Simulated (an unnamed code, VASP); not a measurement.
**Two plane-wave programs on Cr**

Contents of INCAR:

```
SYSTEM = Cr
PREC = Accurate
ENCUT = 520
EDIFF = 1E-6
ISMEAR = 0
SIGMA = 0.05
LREAL = .False.
LASPH = .True.
NELM = 100
ALGO = Normal
ISIF = 2
LWAVE = .False.
LCHARG = .False.
GGA = CA
NBANDS = 12
```

The input KPOINTS:

```
Automatic mesh
0
Gamma
  22 22 22
  0 0 0
```

File POSCAR:

```
Cr
1.0
   -1.3942323889      1.3942323889      1.3942323889
    1.3942323889     -1.3942323889      1.3942323889
    1.3942323889      1.3942323889     -1.3942323889
Cr
1
Direct
    0.0000000000      0.0000000000      0.0000000000
```

Input for the unnamed code:

```yaml
crystal:
  lattice:
    - [-1.3942323889, 1.3942323889, 1.3942323889]
    - [1.3942323889, -1.3942323889, 1.3942323889]
    - [1.3942323889, 1.3942323889, -1.3942323889]
  atoms:
    - { symbol: Cr, position: [0.0, 0.0, 0.0] }
basis:
  ecutwfc: 420
  ecutrho_ratio: 4
kpoints:
  mp_grid: { grid: [22, 22, 22] }
hamiltonian:
  xc: lda
scf:
  occupations: { method: gaussian, width: 0.05 }
output:
  forces: true
  stress: true
  eigenvalues: true
```

Alike in both runs: task single point; functional LDA; k mesh 22 × 22 × 22; occupations gaussian, width 0.05 eV; no spin polarisation.

|  | VASP | unnamed code |
| --- | --- | --- |
| version | VASP 6.6.1 | unnamed code |
| potentials or method | VASP PAW LDA potentials, release 64 (Cr_pv) | scalar-relativistic, plane waves, PAW |
| plane-wave cutoff (eV) | 520 | 420 |
| valence electrons in the cell | 12 | 14 |

The unnamed code gave:

```
gap on the k mesh at the Fermi level (eV) : none
pressure (GPa)                            : 0.0
```

Problem. Which values does VASP return?

Solution. gap on the k mesh at the Fermi level (eV): none; pressure (GPa): 0.1.

A gap of «none» marks a metal or a gap that the smearing closes. The two sets of potentials don't hold the same shells in valence.

Caveats: the run has no spin polarisation. Spin polarisation is off, so any magnetic state and its effect on volume and gap are missing.

Cost of the runs:

- unnamed code: 2.1 s of wall time on 1 thread of an Arm Neoverse V2, started by `dft run input.yaml --threads 1 --pin off --max-ram 2560MiB --backend cpu --events-out ev --progress --plain --runs-dir out`.

Each time is that of a single run on a host shared with other jobs, which can slow it. A run may also have computed things that aren't shown. The unnamed code was a development build.
